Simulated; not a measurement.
A relaxation computed with an electronic-structure code, from input to last step.

```yaml
crystal:
  lattice:
    - [2.4751389232, -4.3114551534, 0.0]
    - [1.2387613981, 2.1564160866, 0.0]
    - [0.0, 0.0, 6.6333884456]
  atoms:
    - { symbol: C, position: [0.0381717801, 0.9144259125, 0.7682373053] }
    - { symbol: C, position: [0.5456128925, 0.9198323831, 0.758389821] }
    - { symbol: C, position: [0.292435617, 0.4161194601, 0.263318808] }
    - { symbol: C, position: [0.7919645645, 0.4158074653, 0.2624321614] }
    - { symbol: C, position: [0.4580354355, 0.0841925347, 0.2624321614] }
    - { symbol: C, position: [0.957564383, 0.0838805399, 0.263318808] }
    - { symbol: C, position: [0.2118282199, 0.5855740875, 0.7682373053] }
    - { symbol: C, position: [0.7043871075, 0.5801676169, 0.758389821] }
    - { symbol: H, position: [0.125, 0.75, -0.0630895247] }
basis:
  ecutwfc: 420
kpoints:
  mp_grid: { grid: [8, 14, 6] }
hamiltonian:
  xc: pbe
  dispersion: d3bj
scf:
  occupations: { method: gaussian, width: 0.1 }
output:
  forces: true
  stress: true
  eigenvalues: true
relax:
  adjacent_minimum: "off"
  f_tol: 0.025
  max_steps: 70
  cell: { stress_tol: 0.12 }
```

```bash
dft run input.yaml --threads 2 --pin off --max-ram 5120MiB --backend cpu --events-out ev --progress --plain --runs-dir out
```

Computed with DFT PBE+D3(BJ), scalar-relativistic, plane waves, PAW.

Of 5 frames 5 are shown, positions in Å and forces in eV/Å; the SCF threshold varies from step to step. Steps run on the plane waves of an earlier cell, with a Pulay correction in the pressure. The basis is chosen afresh for the last frame, the zero of the energies, and can be on the way; energy and pressure step there, also at an unchanged geometry.

```xyz
9
Lattice="2.4751 -4.3115 0.0000 1.2388 2.1564 0.0000 0.0000 0.0000 6.6334" Properties=species:S:1:pos:R:3:forces:R:3 pbc="T T T" step=1 free_energy_over_end_meV_per_atom=0.10 pressure_GPa=-0.20
C     1.2272    1.8073    5.0960    0.0200    0.0980    0.0030
C     2.4899   -0.3688    5.0307   -0.0310    0.0120    0.0170
C     1.2393   -0.3635    1.7467   -0.0780    0.1830   -0.0030
C     2.4753   -2.5179    1.7408   -0.0540    0.1690    0.0030
C     1.2380   -1.7932    1.7408    0.0540   -0.1690    0.0030
C     2.4740   -3.9476    1.7467    0.0780   -0.1830   -0.0030
C     1.2497    0.3495    5.0960   -0.0200   -0.0980    0.0030
C     2.4621   -1.7859    5.0307    0.0310   -0.0120    0.0170
H     1.2385    1.0784   -0.4185    0.0000    0.0000   -0.0400
9
Lattice="2.4754 -4.3112 0.0000 1.2384 2.1560 0.0000 0.0000 0.0000 6.6329" Properties=species:S:1:pos:R:3:forces:R:3 pbc="T T T" step=2 free_energy_over_end_meV_per_atom=0.02 pressure_GPa=-0.07
C     1.2270    1.8075    5.0944    0.0180    0.0510    0.0110
C     2.4896   -0.3691    5.0322   -0.0120    0.0040    0.0020
C     1.2388   -0.3628    1.7467   -0.0410    0.1020    0.0010
C     2.4751   -2.5171    1.7413   -0.0320    0.0970   -0.0010
C     1.2383   -1.7939    1.7413    0.0320   -0.0970   -0.0010
C     2.4746   -3.9482    1.7467    0.0410   -0.1020    0.0010
C     1.2494    0.3487    5.0944   -0.0180   -0.0510    0.0110
C     2.4623   -1.7859    5.0322    0.0120   -0.0040    0.0020
H     1.2382    1.0781   -0.4212    0.0000    0.0000   -0.0270
9
Lattice="2.4746 -4.3117 0.0000 1.2384 2.1565 0.0000 0.0000 0.0000 6.6331" Properties=species:S:1:pos:R:3:forces:R:3 pbc="T T T" step=3 free_energy_over_end_meV_per_atom=-0.01 pressure_GPa=-0.05
C     1.2272    1.8085    5.0949    0.0010   -0.0070   -0.0010
C     2.4890   -0.3691    5.0333    0.0060   -0.0030    0.0010
C     1.2381   -0.3617    1.7467    0.0020    0.0000   -0.0020
C     2.4742   -2.5164    1.7410    0.0050   -0.0020    0.0030
C     1.2383   -1.7950    1.7410   -0.0050    0.0020    0.0030
C     2.4743   -3.9497    1.7467   -0.0020    0.0000   -0.0020
C     1.2490    0.3483    5.0949   -0.0010    0.0070   -0.0010
C     2.4618   -1.7859    5.0333   -0.0060    0.0030    0.0010
H     1.2381    1.0784   -0.4232    0.0000    0.0000   -0.0010
9
Lattice="2.4749 -4.3111 0.0000 1.2382 2.1560 0.0000 0.0000 0.0000 6.6348" Properties=species:S:1:pos:R:3:forces:R:3 pbc="T T T" step=4 free_energy_over_end_meV_per_atom=0.00 pressure_GPa=0.03
C     1.2271    1.8081    5.0918   -0.0040    0.0000    0.0060
C     2.4891   -0.3692    5.0304    0.0000    0.0000    0.0030
C     1.2381   -0.3616    1.7525    0.0040   -0.0050   -0.0040
C     2.4744   -2.5161    1.7472    0.0010   -0.0030   -0.0040
C     1.2384   -1.7948    1.7472   -0.0010    0.0030   -0.0040
C     2.4747   -3.9493    1.7525   -0.0040    0.0050   -0.0040
C     1.2489    0.3481    5.0918    0.0040    0.0000    0.0060
C     2.4619   -1.7857    5.0304    0.0000    0.0000    0.0030
H     1.2380    1.0781   -0.4282    0.0000    0.0000   -0.0010
9
Lattice="2.4749 -4.3111 0.0000 1.2382 2.1560 0.0000 0.0000 0.0000 6.6348" Properties=species:S:1:pos:R:3:forces:R:3 pbc="T T T" step=5 free_energy_over_end_meV_per_atom=0.00 pressure_GPa=0.03
C     1.2271    1.8081    5.0918   -0.0040    0.0000    0.0060
C     2.4891   -0.3692    5.0304    0.0000    0.0000    0.0030
C     1.2381   -0.3616    1.7525    0.0040   -0.0050   -0.0040
C     2.4744   -2.5161    1.7472    0.0010   -0.0030   -0.0040
C     1.2384   -1.7948    1.7472   -0.0010    0.0030   -0.0040
C     2.4747   -3.9493    1.7525   -0.0040    0.0050   -0.0040
C     1.2489    0.3481    5.0918    0.0040    0.0000    0.0060
C     2.4619   -1.7857    5.0304    0.0000    0.0000    0.0030
H     1.2380    1.0781   -0.4282    0.0000    0.0000   -0.0010
```

The run took 44 s on 2 threads of Intel(R) Xeon(R) 6975P-C (Granite Rapids), on a shared host, peak memory 0.66 GiB.